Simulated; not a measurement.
Runs of the program on Bi. It takes space group Im-3m (No. 229, cubic). Conventional cell: a = 3.963 Å, b = 3.963 Å, c = 3.963 Å, α = 90.00°, β = 90.00°, γ = 90.00°. Around Bi (site symmetry m-3m) lie 8 Bi at 3.43 Å. This isn't the form of Bi at room conditions, which is rhombohedral.

```tsv
level	pressure (GPa)	relaxed volume (Å³/atom)
PBEsol+D4	0.0	29.17
RPBE+D4	0.0	(a)
PBEsol+D3(BJ)	0.0	28.52
RPBE+D3(BJ)	0.0	22.51
```

Alike in all rows: task relaxation of cell and atoms; potentials or basis built-in PAW; no spin polarisation; cell relaxed; k mesh 9 × 9 × 9; cutoff (eV) 420; smearing fermi-dirac 0.05 eV.

**Question.** Estimate the missing entries.

**Answer.** (a) 29.93.

Caveats: the plane-wave basis is chosen anew once the cell has moved, so the energies of steps on either side of that aren't comparable; the PAW data sets come from PBE, with cores solved anew for the run's functional, which leaves a small shift of forces and pressure; the volume moved by over 15 % (some runs); pairwise dispersion overbinds metals, which lowers pressure and volume (some runs).

Runs at the PBE level aren't shown here.

Wall time of the runs: RPBE+D4 cell relaxation, 1.5 s; PBEsol+D4 cell relaxation, 1.8 s; PBEsol+D3(BJ) cell relaxation, 1.8 s; RPBE+D3(BJ) cell relaxation, 2.4 s. They ran on 2 threads of Intel Xeon Platinum 8375C (Ice Lake). The times give a sense of scale, and aren't a controlled comparison. The hosts were shared, and the program was a development build.
